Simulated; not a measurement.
## Ni on a W site in WS2

These are results of DFT PBE+D3(BJ), scalar-relativistic, plane waves, PAW, not measurements. Run with 420 eV cutoff, 2×2×2 k-mesh, Gaussian smearing of 0.01 eV, collinear spin.

Host crystal, relaxed:

```
W S
1.0
     3.15412    0.00000    0.00000
    -1.57706    2.73155    0.00000
     0.00000    0.00000   12.14524
W S
2 4
Direct
  0.33333 0.66667 0.74985
  0.66667 0.33333 0.25015
  0.33333 0.66667 0.12049
  0.66667 0.33333 0.62020
  0.33333 0.66667 0.37980
  0.66667 0.33333 0.87951
```

Supercell of 42 atoms, rows in host cell vectors: 1 -2 0; 2 3 0; 0 0 1. Atoms relax at the host's cell, keeping the symmetry that the supercell leaves at the site. The cell is small, so energies carry finite-size errors of tenths of an eV. The host's Kohn–Sham gap is 0.88 eV.

Spin-orbit coupling is left out, which matters for the bands and energies of heavy elements.

Defect: Ni on a W site, charge -1.

Command:

```bash
dft run input.yaml --threads 4 --pin off --max-ram 10240MiB --backend cpu --events-out ev --progress --plain --runs-dir out
```

The input:

```yaml
crystal:
  lattice:
    - [6.3082356461, -5.4630923225, 0.0]
    - [1.5770589115, 8.1946384838, 0.0]
    - [0.0, 0.0, 12.1452389668]
  atoms:
    - { symbol: Ni, position: [0.9523809524, 0.1904761905, 0.7499853953], spin: 2.0 }
    - { symbol: W, position: [0.6659469568, 0.3359449362, 0.7499934994] }
    - { symbol: W, position: [0.3842836937, 0.476910186, 0.7499934994] }
    - { symbol: W, position: [0.0942439996, 0.6238248282, 0.7500036117] }
    - { symbol: W, position: [0.8069122066, 0.7585734491, 0.7499934994] }
    - { symbol: W, position: [0.5190323147, 0.8989906, 0.7500036117] }
    - { symbol: W, position: [0.2438665429, 0.0486131433, 0.7500036117] }
    - { symbol: W, position: [0.1904993299, 0.2380791282, 0.2500002864] }
    - { symbol: W, position: [0.9047780146, 0.3809916303, 0.2500002864] }
    - { symbol: W, position: [0.619047619, 0.5238095238, 0.2500056938] }
    - { symbol: W, position: [0.333226245, 0.6665380605, 0.2500000656] }
    - { symbol: W, position: [0.0475975297, 0.8096308978, 0.2500000656] }
    - { symbol: W, position: [0.7618655126, 0.9523578129, 0.2500002864] }
    - { symbol: W, position: [0.4763190824, 0.0952596132, 0.2500000656] }
    - { symbol: S, position: [0.9523809524, 0.1904761905, 0.1203711187] }
    - { symbol: S, position: [0.6668224629, 0.3334504462, 0.1202555307] }
    - { symbol: S, position: [0.3809136975, 0.4760346799, 0.1202555307] }
    - { symbol: S, position: [0.0950533398, 0.6191005336, 0.120264725] }
    - { symbol: S, position: [0.8094066966, 0.7619434453, 0.1202555307] }
    - { symbol: S, position: [0.5237566092, 0.9045242348, 0.120264725] }
    - { symbol: S, position: [0.2383329081, 0.047803803, 0.120264725] }
    - { symbol: S, position: [0.1912789841, 0.2375267633, 0.6228376804] }
    - { symbol: S, position: [0.9053303795, 0.3823236493, 0.6228376804] }
    - { symbol: S, position: [0.619047619, 0.5238095238, 0.6185843703] }
    - { symbol: S, position: [0.3294601208, 0.6624135777, 0.6201870936] }
    - { symbol: S, position: [0.0472391712, 0.813397022, 0.6201870936] }
    - { symbol: S, position: [0.7605334935, 0.9515781588, 0.6228376804] }
    - { symbol: S, position: [0.4804435651, 0.0956179717, 0.6201870936] }
    - { symbol: S, position: [0.9523809524, 0.1904761905, 0.3796375602] }
    - { symbol: S, position: [0.6668288005, 0.333441131, 0.3797491881] }
    - { symbol: S, position: [0.3808980447, 0.4760283424, 0.3797491881] }
    - { symbol: S, position: [0.095051446, 0.6190919485, 0.3797356253] }
    - { symbol: S, position: [0.8094160119, 0.7619590981, 0.3797491881] }
    - { symbol: S, position: [0.5237651943, 0.904530926, 0.3797356253] }
    - { symbol: S, position: [0.2383262168, 0.0478056969, 0.3797356253] }
    - { symbol: S, position: [0.1912768349, 0.2375309194, 0.8771529908] }
    - { symbol: S, position: [0.9053262235, 0.3823173441, 0.8771529908] }
    - { symbol: S, position: [0.619047619, 0.5238095238, 0.8813974742] }
    - { symbol: S, position: [0.3294496749, 0.6623959868, 0.8798258322] }
    - { symbol: S, position: [0.0472320262, 0.8134074679, 0.8798258322] }
    - { symbol: S, position: [0.7605397988, 0.951580308, 0.8771529908] }
    - { symbol: S, position: [0.480461156, 0.0956251167, 0.8798258322] }
  host:
    lattice:
      - [3.154117823, 0.0, 0.0]
      - [-1.5770589115, 2.7315461613, 0.0]
      - [0.0, 0.0, 12.1452389668]
    atoms:
      - { symbol: W, position: [0.3333333333, 0.6666666667, 0.7498541533] }
      - { symbol: W, position: [0.6666666667, 0.3333333333, 0.2501458467] }
      - { symbol: S, position: [0.3333333333, 0.6666666667, 0.1204864599] }
      - { symbol: S, position: [0.6666666667, 0.3333333333, 0.6201982712] }
      - { symbol: S, position: [0.3333333333, 0.6666666667, 0.3798017288] }
      - { symbol: S, position: [0.6666666667, 0.3333333333, 0.8795135401] }
total_charge: -1
basis:
  ecutwfc: 420
  xc_grid: 2
kpoints:
  mp_grid: { grid: [2, 2, 2], shift: [0.0, 0.0, 0.0] }
hamiltonian:
  xc: pbe
  dispersion: d3bj
scf:
  occupations: { method: gaussian, width: 0.01 }
output:
  forces: true
  stress: false
  eigenvalues: true
  populations: true
  charged_corrections:
    defect_position: [0.95238095, 0.19047619, 0.74985415]
    epsilon: [[14.1708, 0.0, 0.0], [0.0, 14.1708, 0.0], [0.0, 0.0, 6.6521]]
  write_density: true
  write_potential: true
  elf: true
  volumetric_format: npy
magnetization:
  spin_polarized: true
relax:
  adjacent_minimum: "off"
  f_tol: 0.025
  max_steps: 45
```

From the output:

```
Warning: RAYON_NUM_THREADS=4 ignored (pool sized by the plan → 4); use --threads N
Crystal: 42 atoms, lattice volume = 732.471 Å³
Basis set: ecut = 420 eV, 14321 PW (Γ), exchange–correlation on 120×120×180 points (8 copies of the dense FFT grid, shifted against one another)
Bands: 228, of which v1, the nominal top of the filled ones, is band 185 counted from 1 (184 counted from 0)
Symmetry: 3 space group operations
Space group: P3 (ITA 143), of the structure as read, at distance tolerance 9.0e-5 Å
k-points: 4 of 8
relax step   1: F+E_penalty+E_count = -166135.22545304 eV  Δ(F+E_penalty+E_count) = +0.000e0 eV  max|allowed force component| = 3.495e-1 eV/Å  Δτ_max = 0.0000 Å
relax step   2: F+E_penalty+E_count = -166135.23350041 eV  Δ(F+E_penalty+E_count) = -8.047e-3 eV  max|allowed force component| = 2.010e-1 eV/Å  Δτ_max = 0.0349 Å
relax step   3: F+E_penalty+E_count = -166135.24252881 eV  Δ(F+E_penalty+E_count) = -9.028e-3 eV  max|allowed force component| = 1.095e-2 eV/Å  Δτ_max = 0.0149 Å
relax step   4: F+E_penalty+E_count = -166135.24253044 eV  Δ(F+E_penalty+E_count) = -1.633e-6 eV  max|allowed force component| = 1.098e-2 eV/Å  Δτ_max = 0.0000 Å
SCF converged after 5 iterations
Free energy (F): -166135.242530 eV
E sigma→0 (E₀):  -166135.242523 eV
Fermi energy:    12.227222 eV
```

The relaxation gained 0.02 eV in 4 steps. It took 2.5 min on 4 threads of AMD EPYC 7R43 64-Core Processor (Zen 3), with other jobs on the host, peak memory 3.6 GiB.